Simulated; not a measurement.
**TiMo under changes of volume**

One of the cells (15.989 Å³/atom); the others are scaled copies at fixed shape and fractional positions:

```
Mo Ti
1.0
     1.59357   -2.36042    0.00000
     1.59357    2.36042    0.00000
     0.00000    0.00000    4.25072
Mo Ti
1 1
Direct
  0.00000 0.00000 0.00000
  0.50000 0.50000 0.50000
```

The cell comes from a database or a generator and needn't be the stable form of this composition.

| Property | Result |
| --- | --- |
| Program | unnamed code |
| Functional | PBE |
| Potentials or basis | built-in PAW |
| Cutoff | 420 eV (not typed: the program's choice for these potentials) |
| k mesh | 10 × 10 × 6 |
| Occupations | fermi-dirac, width 0.05 eV |
| Spin | no spin polarisation |

```csv
volume (Å³/atom),energy over the lowest point (meV/atom),pressure (GPa)
15.030,32.23,11.8
15.350,13.36,7.4
15.669,2.87,3.4
15.989,0.00,-0.3
16.309,4.05,-3.6
16.629,14.38,-6.6
16.948,?,?
```

Question: What does the run at 16.948 Å³/atom give?

Answer: Energy over the lowest point 30.42 meV/atom; pressure -9.3 GPa.

Worked out: A Birch-Murnaghan fit of order 3 (a polynomial in V^(-2/3)) to the other rows has its minimum at 15.96 Å³/atom with B0 = V·E''(V) = 174 GPa and B' = 3.8 at fixed shape and positions, which overstates the stiffness. It gives 30.39 meV/atom at 16.948 Å³/atom, against the run's 30.42, and -dE/dV = -9.4 GPa, against -9.3.

Energies are extrapolated to zero smearing.

Time and hardware: 7 timed runs behind this (PBE single point; inputs of 2 atoms) took 3 to 4.3 s of wall time each (median 3.2 s), on one thread of Intel Xeon at 2.3 GHz. Launch command: `dft run input.yaml --threads 1 --pin off --max-ram 3584MiB --backend cpu --events-out ev --progress --plain --runs-dir out`. The hosts were shared with other jobs. The program was a development build.
